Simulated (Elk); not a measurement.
Core levels of AgBr

```
Ag Br
1.0
     3.60407    0.00000    0.00000
     0.00000    3.60407    0.00000
     0.00000    0.00000    3.60407
Ag Br
1 1
Direct
  0.00000 0.00000 0.00000
  0.50000 0.50000 0.50000
```

Atoms are numbered in the order listed.

The cell is the one relaxed in the Materials Project (mp-1060967), not relaxed further here; entries there can be hypothetical.

Method: DFT, PBE, all-electron APW+lo, Dirac cores, scalar-relativistic bands in Elk 11.2.3 with local patches.

Numerical set-up: a Γ-centred 8×8×8 k mesh, Fermi–Dirac smearing of 0.0544 eV, R·Kmax = 8 on the mean sphere radius, lmax = 10, no spin polarisation; no run of a second program bears this one out, and levels, gaps and moments can depend on Elk's basis and start.

Levels are Kohn–Sham eigenvalues in eV below the valence-band top. Cores are solved by the Dirac equation on point nuclei, without Breit or QED terms; the bands are scalar-relativistic. These are initial-state values: measured binding energies are usually larger (except deep s levels of the heaviest atoms), while splittings and shifts carry over better.

Br2 (sphere radius 2.40 bohr, 33.45 e inside): 1s 13307.0, 2s 1725.66, 2p1/2 1553.29, 2p3/2 1505.78, 3s 231.31, 3p1/2 171.38, 3p3/2 164.55

Task: List the core levels of Ag1.

Result: 1s 25311.3, 2s 3721.7, 2p1/2 3458.1, 2p3/2 3282.8, 3s 678.32, 3p1/2 573.50, 3p3/2 542.55, 3d3/2 357.02, 3d5/2 350.79.

Task: What are the spin–orbit splittings of the core shells of Ag1?

Result: 2p 175.3 eV, 3p 31.0 eV, 3d 6.2 eV.

The Elk run behind this (2 atoms in its input) took 53 s on one thread (processor not recorded).
